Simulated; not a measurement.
**SrGaSnH: computed DOS**

```yaml
crystal:
  lattice:
    - [4.48290, 0.00000, 0.00000]
    - [-2.24145, 3.88231, 0.00000]
    - [0.00000, 0.00000, 5.19120]
  atoms:
    - { symbol: Sr, position: [0.00000, 0.00000, 0.00000] }
    - { symbol: Ga, position: [0.66667, 0.33333, 0.60060] }
    - { symbol: Sn, position: [0.33333, 0.66667, 0.45210] }
    - { symbol: H, position: [0.66667, 0.33333, 0.93660] }
```

Conventional cell: a = 4.483 Å, b = 4.483 Å, c = 5.191 Å, α = 90.00°, β = 90.00°, γ = 120.00°. Sr (atom 1) has 3 H at 2.61 Å as nearest neighbours. Ga (atom 2) is surrounded by 1 H at 1.74 Å. Around Sn (atom 3) lie 3 Ga at 2.70 Å. Around H (atom 4) lie 1 Ga at 1.74 Å.

The cell is COD entry 4124022, as deposited and not checked against the literature; nothing was relaxed.

Spin–orbit coupling is left out, though it moves levels of the heavy atoms by tenths of an eV or more.

These are results of an electronic-structure code, DFT, PBE, all-electron LAPW, scalar-relativistic, not measurements.

The runs use a Γ-centred 7×7×5 k mesh, Fermi–Dirac smearing of 0.03 eV, basis error target 1 meV/atom, no spin polarisation.

States per eV and cell, averaged over 0.6 eV, from -9.4 to 3.6 eV, with energies (bin centres) from the valence-band top; empty bins are left out. The partial columns, the largest 4 alone, are projections on Löwdin-orthogonalised atomic shells (those that the program's projection atoms carry: the occupied ones and, for some elements, an empty d or f shell; other empty shells have no column), summed over atoms of an element. Weights on diffuse s and p shells depend on that basis and aren't pure angular character.

```json
{"E (eV)": "-9.2", "total": "0.70", "Sn 5p": "0.04", "Ga 4p": "0.05", "Sn 5s": "0.25", "Ga 4s": "0.23"}
{"E (eV)": "-8.6", "total": "0.94", "Sn 5p": "0.08", "Ga 4p": "0.10", "Sn 5s": "0.32", "Ga 4s": "0.30"}
{"E (eV)": "-8.0", "total": "1.32", "Sn 5p": "0.14", "Ga 4p": "0.15", "Sn 5s": "0.43", "Ga 4s": "0.43"}
{"E (eV)": "-7.4", "total": "0.31", "Sn 5p": "0.04", "Ga 4p": "0.04", "Sn 5s": "0.09", "Ga 4s": "0.10"}
{"E (eV)": "-6.8", "total": "0.67", "Sn 5p": "0.06", "Ga 4p": "0.14", "Sn 5s": "0.23", "Ga 4s": "0.11"}
{"E (eV)": "-6.2", "total": "1.71", "Sn 5p": "0.13", "Ga 4p": "0.40", "Sn 5s": "0.47", "Ga 4s": "0.23"}
{"E (eV)": "-5.6", "total": "0.82", "Sn 5p": "0.04", "Ga 4p": "0.20", "Sn 5s": "0.20", "Ga 4s": "0.07"}
{"E (eV)": "-5.0", "total": "0.13", "Sn 5p": "0.00", "Ga 4p": "0.03", "Sn 5s": "0.03", "Ga 4s": "0.01"}
{"E (eV)": "-4.4", "total": "0.17", "Sn 5p": "0.05", "Ga 4p": "0.06", "Sn 5s": "0.00", "Ga 4s": "0.01"}
{"E (eV)": "-3.8", "total": "1.32", "Sn 5p": "0.38", "Ga 4p": "0.43", "Sn 5s": "0.03", "Ga 4s": "0.10"}
{"E (eV)": "-3.2", "total": "1.26", "Sn 5p": "0.42", "Ga 4p": "0.41", "Sn 5s": "0.04", "Ga 4s": "0.10"}
{"E (eV)": "-2.6", "total": "1.14", "Sn 5p": "0.47", "Ga 4p": "0.41", "Sn 5s": "0.04", "Ga 4s": "0.09"}
{"E (eV)": "-2.0", "total": "1.49", "Sn 5p": "0.70", "Ga 4p": "0.50", "Sn 5s": "0.05", "Ga 4s": "0.08"}
{"E (eV)": "-1.4", "total": "3.08", "Sn 5p": "1.89", "Ga 4p": "0.59", "Sn 5s": "0.08", "Ga 4s": "0.05"}
{"E (eV)": "-0.8", "total": "1.43", "Sn 5p": "0.82", "Ga 4p": "0.34", "Sn 5s": "0.02", "Ga 4s": "0.02"}
{"E (eV)": "-0.2", "total": "0.10", "Sn 5p": "0.05", "Ga 4p": "0.04", "Sn 5s": "0.00", "Ga 4s": "0.00"}
{"E (eV)": "0.4", "total": "0.06", "Sn 5p": "0.01", "Ga 4p": "0.01", "Sn 5s": "0.01", "Ga 4s": "0.01"}
{"E (eV)": "1.0", "total": "1.21", "Sn 5p": "0.20", "Ga 4p": "0.27", "Sn 5s": "0.11", "Ga 4s": "0.20"}
{"E (eV)": "1.6", "total": "2.69", "Sn 5p": "0.46", "Ga 4p": "0.52", "Sn 5s": "0.15", "Ga 4s": "0.33"}
{"E (eV)": "2.2", "total": "2.38", "Sn 5p": "0.31", "Ga 4p": "0.51", "Sn 5s": "0.13", "Ga 4s": "0.11"}
{"E (eV)": "2.8", "total": "3.40", "Sn 5p": "0.48", "Ga 4p": "0.51", "Sn 5s": "0.10", "Ga 4s": "0.15"}
{"E (eV)": "3.4", "total": "3.34", "Sn 5p": "0.41", "Ga 4p": "0.53", "Sn 5s": "0.09", "Ga 4s": "0.06"}
```

Task: Which of the resolved shells contributes most in the top eV of the valence band?

Result: Sn 5p, with 52 % of all states there; Ga 4p follows with 34 %.

Run time: the run behind this (4 atoms in its input) needed 2.8 min (wall time) on one thread of Arm Neoverse V1, with a peak memory of 0.56 GiB. The command was `dft run input.yaml --threads 1 --pin off --max-ram 4096MiB --backend cpu --events-out ev --progress --plain --runs-dir out`. The host was shared, and the program was a development build.
